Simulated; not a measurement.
# Field gradients at the nuclei of HgF

```yaml
crystal:
  lattice:
    - [-1.82948, 1.82948, 5.52275]
    - [1.82948, -1.82948, 5.52275]
    - [1.82948, 1.82948, -5.52275]
  atoms:
    - { symbol: Hg, position: [0.88452, 0.88452, 0.00000] }
    - { symbol: Hg, position: [0.11548, 0.11548, 0.00000] }
    - { symbol: F, position: [0.68815, 0.68815, 0.00000] }
    - { symbol: F, position: [0.31185, 0.31185, 0.00000] }
```

Atom numbers follow the list: Hg1, Hg2, F3, F4.

Structure from Materials Project entry mp-706 (possibly hypothetical), not relaxed further.

Methods: DFT, PBE, all-electron PAW with datasets made for the crystal, scalar-relativistic; DFT, PBE, PAW with the program's default frozen-core files, scalar-relativistic.

For the crystal-made all-electron datasets (AE datasets): a Γ-centred 12×12×12 k mesh, Fermi–Dirac smearing of 0.02 eV, cutoff 380 eV (chosen by the program for this cell), no spin polarisation. PAW takes a cutoff of 420 eV at this cell. The runs share mesh, smearing and spin set-up.

No spin–orbit coupling: at heavy atoms the gradients can be off by tens of per cent for that reason.

Vzz is the principal value of largest size of the traceless field-gradient tensor, in 10²¹ V/m², and η = (Vxx − Vyy)/Vzz with |Vzz| ≥ |Vyy| ≥ |Vxx|.

```
site  site symmetry  Vzz (η), AE datasets      Vzz (η), PAW
 Hg1            4mm      -36.2 (η = 0.00)  -36.7 (η = 0.00)
  F3            4mm       7.76 (η = 0.00)   7.80 (η = 0.00)
```

The Cartesian tensor at Hg1 from AE datasets, in 10²¹ V/m²:

```
 18.09   0.00   0.00
  0.00  18.09   0.00
  0.00   0.00 -36.19
```

Question: Taking Q(Hg-201) = 0.388 b, what quadrupole coupling constant follows at Hg1 from AE datasets?

Answer: Cq = eQVzz/h = 24.180 MHz × 0.388 × (-36.19) = -340 MHz.

Cost: of two timed runs behind this (inputs of 4 atoms), the shorter took 81 s of wall time and the longer 1.8 min, on one thread (processor not recorded). Launch command: `dft run input.yaml --threads 1 --pin off --max-ram 4096MiB --backend cpu --events-out ev --progress --plain --runs-dir out`. The program was a development build.
